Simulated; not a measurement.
## CsBr: energy along a strain

CsBr, Pm-3m, a = 4.139 Å. The program: LDA, PAW, 420 eV, Γ-centred 6×6×6 mesh on 2 atoms, Gaussian smearing 0.05 eV; no spin polarisation. Cell vectors (Å): 4.139 0.000 0.000; 0.000 4.139 0.000; 0.000 0.000 4.139. The cell is strained by x per cent times the pattern (1 -1 0 0 0 0) in the order xx yy zz yz xz xy (engineering shears), with fractional coordinates held. y is the free energy over the start, V0 = 35.454 Å³/atom. Symmetry makes y even in x. Points with a strain past 8.5 % were computed too (2) and aren't used here.

| x (%) | y (meV/atom) |
| --- | --- |
| -5.00 | 13.26 |
| 0.00 | 0.00 |
| 1.25 | 0.82 |
| 2.50 | 3.26 |
| 3.75 | ? |
| 6.25 | 20.96 |
| 7.50 | 30.63 |

Task: Fit y = c2 x² + c4 x⁴ to the other rows, get the stiffness along the pattern, and predict the missing energy.

Result: Least squares on the rows shown. y = 0.51890 x² + 0.00045534 x⁴. The clamped-ion stiffness p·C·p = 2 × 5.189 eV × 160.2 / 35.454 Å³ = 47 GPa. At x = 3.75 the fit asked for gives 7.39 meV/atom. The run gave 7.39 meV/atom, the same to the digits shown.

Run times: 9 of the runs behind this (LDA single point; inputs of 2 atoms) took 2.4 to 5.7 s of wall time each (median 4.5 s), on one thread (processor not recorded). The program was a development build.
